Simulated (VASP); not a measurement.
# Bands with their orbital characters: k mesh in 7 materials

VASP 6.6.1, bands with their orbital characters. Wanted: smallest gap over path and mesh within 0.01 eV; orbital make-up of the valence top within 0.02; orbital make-up of the conduction bottom within 0.02.

Each entry is the loosest tested value from which on all tighter ones lie within half of the tolerance of the tightest run of that material's series.

In 7 of the 7 materials the smallest gap over path and mesh asks for a tighter value than the orbital make-up of the valence top.

| Material | Functional | Smallest gap over path and mesh: mesh (spacing, 1/Å) | Orbital make-up of the valence top: mesh (spacing, 1/Å) | Orbital make-up of the conduction bottom: mesh (spacing, 1/Å) |
|---|---|---|---|---|
| C (Fd-3m) | PBEsol | 11 × 11 × 11 (0.28) | ≤ 4 × 4 × 4 (≥ 0.76) | ≤ 4 × 4 × 4 (≥ 0.76) |
| GaP (F-43m) | r2SCAN | 7 × 7 × 7 (0.29) | ≤ 3 × 3 × 3 (≥ 0.67) | 5 × 5 × 5 (0.40) |
| GaAs (F-43m) | r2SCAN | 5 × 5 × 5 (0.38) | ≤ 3 × 3 × 3 (≥ 0.64) | ≤ 3 × 3 × 3 (≥ 0.64) |
| BAs (F-43m) | PBEsol | 6 × 6 × 6 (0.38) | ≤ 3 × 3 × 3 (≥ 0.76) | ≤ 3 × 3 × 3 (≥ 0.76) |
| BeTe (F-43m) | r2SCAN | 5 × 5 × 5 (0.39) | ≤ 3 × 3 × 3 (≥ 0.65) | ≤ 3 × 3 × 3 (≥ 0.65) |
| GaN (P6_3mc) | PBEsol | 6 × 6 × 3 (0.41) | ≤ 3 × 3 × 2 (≥ 0.76) | ≤ 3 × 3 × 2 (≥ 0.76) |
| SiC (F-43m) | r2SCAN | 6 × 6 × 6 (0.42) | ≤ 4 × 4 × 4 (≥ 0.62) | ≤ 4 × 4 × 4 (≥ 0.62) |

A ≤ means that even the loosest run tried was enough; a > means that the value before the tightest run was still off, so the need isn't settled.

The spacing is the largest over the three reciprocal axes, with the factor 2π.

Wall time of the runs: PBEsol relaxation (3 runs, 2 to 4 atoms), 49 s to 6.5 min each on 2 to 4 MPI ranks; r2SCAN relaxation (4 runs, 2 atoms), 3.1 to 18 min each on 2 MPI ranks. They ran on various AMD EPYC and Intel Xeon processors. Launch command of the longest: `mpirun -np 2 vasp_std > vasp.out`. This isn't a like-for-like benchmark. The hosts were shared with other jobs.
